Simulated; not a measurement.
**Stress against strain in SnIr**

```yaml
crystal:
  lattice:
    - [3.98000, 0.00000, 0.00000]
    - [-1.99000, 3.44678, 0.00000]
    - [0.00000, 0.00000, 5.63000]
  atoms:
    - { symbol: Sn, position: [0.33333, 0.66667, 0.25000] }
    - { symbol: Sn, position: [0.66667, 0.33333, 0.75000] }
    - { symbol: Ir, position: [0.00000, 0.00000, 0.00000] }
    - { symbol: Ir, position: [0.00000, 0.00000, 0.50000] }
```

Atom numbers follow the list: Sn1, Sn2, Ir3, Ir4.

The cell is COD entry 1538816, as deposited and not checked against the literature; nothing was relaxed. It differs from other determinations.

Spin–orbit coupling is left out, though it moves levels of the heavy atoms by tenths of an eV or more.

The calculation used an electronic-structure code, DFT, PBEsol, all-electron LAPW, scalar-relativistic.

Settings: a Γ-centred 11×11×7 k mesh, Fermi–Dirac smearing of 0.05 eV, basis error target 1 meV/atom, no spin polarisation.

The strain is applied along the Cartesian axes of the cell as listed (the other components stay zero). Fractional coordinates are held (clamped ions).

σ is the change of stress from the unstrained cell, whose pressure is -1.16 GPa (positive in compression); in σ tension is positive, so slopes are stress–strain coefficients at that pressure. In a metal the k mesh adds noise.

Only quantities that a quadratic follows smoothly over the whole series are listed; rougher ones are left out.

| εzz | σzz (GPa) | σxx (GPa) |
| --- | --- | --- |
| -0.0200 | -6.51 | -2.82 |
| 0.0000 | 0.00 | 0.00 |
| 0.0100 | 2.89 | 1.27 |
| 0.0200 | 5.57 | 2.45 |

Problem. Fit the series and read off the stiffness at zero strain.

Solution. Least-squares fits y = p0 + p1 x + p2 x² to the rows give σzz (GPa): p1 = 302, p2 = -1200; σxx (GPa): p1 = 132, p2 = -460. So C33 = 302 GPa and C13 = 132 GPa, for these axes.

Problem. One run, at εzz = -0.0100, is withheld. Predict its row.

Solution. The fits give -3.14, -1.36; the run gave -3.13, -1.36.

Timing: 5 timed runs behind this (inputs of 4 atoms) needed 57 s to 4.3 min of wall time each (median 63 s), on one thread of Arm Neoverse V2 or Intel Xeon 6975P-C (Granite Rapids). Launch command: `dft run input.yaml --threads 1 --pin off --max-ram 4096MiB --backend cpu --events-out ev --progress --plain --runs-dir out`. The hosts were shared, so the times are rough. The program was a development build.
